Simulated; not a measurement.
In2Te3 (Imm2) from a database of computed structures was relaxed with 4 functionals in a plane-wave code, cell and atoms free, the symmetry of the start kept (meshes: PBE 6×6×6, r2SCAN 6×6×6, PBEsol 6×6×6, LDA 6×6×6). (Simulation; spin polarisation is off.)

The PBEsol result:
Space group Imm2 (No. 44). a = 4.366 Å, b = 13.045 Å, c = 6.153 Å, α = 90.00°, β = 90.00°, γ = 90.00°
```tsv
atom	site	symmetry	x	y	z
In	4d	m..	0.0000	0.1604	0.2390
Te	4d	m..	0.5000	0.1456	0.5355
Te	2a	mm2	0.0000	0.0000	0.9513
```

The symmetry is Imm2 (No. 44, orthorhombic); a = 4.366 Å, b = 13.045 Å, c = 6.153 Å in the conventional setting, 35.04 Å³ an atom. Around In lie 4 Te at 2.74–2.85 Å; around Te lie 3 In at 2.82–2.85 Å; around Te lie 2 In at 2.74 Å.

(1) Order the functionals by the relaxed volume, smallest first.
A. LDA
B. PBE
C. r2SCAN
D. PBEsol

(2) What lattice does PBE give?

(3) What lattice does r2SCAN give?

(4) Held at the r2SCAN cell, what mean stress do LDA and PBE find, and does its sign point to their own minimum?

Results:

(1) A (33.74 Å³/atom), D (35.04 Å³/atom), C (37.38 Å³/atom), B (38.26 Å³/atom).

(2) a = 4.463 Å, b = 13.402 Å, c = 6.397 Å; the volume differs by +9.2 % from PBEsol's. In has 4 Te at 2.77–2.89 Å; Te has 3 In at 2.87–2.89 Å; Te has 2 In at 2.77 Å.

(3) a = 4.420 Å, b = 13.323 Å, c = 6.348 Å; the volume differs by +6.7 % from PBEsol's. Around In lie 4 Te at 2.74–2.86 Å; around Te lie 3 In at 2.84–2.86 Å; around Te lie 2 In at 2.74 Å.

(4) Yes. LDA -2.08 GPa, and its relaxed volume is -9.7 % from r2SCAN's; PBE +1.13 GPa, and its relaxed volume is +2.3 % from r2SCAN's. Compression counts positive, so a positive stress asks for a larger cell.

Wall time of the runs with 5 atoms in the input: LDA single point, 50 s; PBE band structure, 55 s; LDA relaxation, 57 s; PBE relaxation, 62 s; PBEsol relaxation, 2 min; r2SCAN relaxation, 2.3 min. They ran on 2 threads of AMD EPYC 7R13 (Zen 3). Launch command: `dft run input.yaml --threads 2 --pin off --max-ram 29491MiB --backend cpu --events-out ev --progress --plain --runs-dir out`. The times give a sense of scale, and aren't a controlled comparison. The hosts were shared with other jobs. The program was a development build.
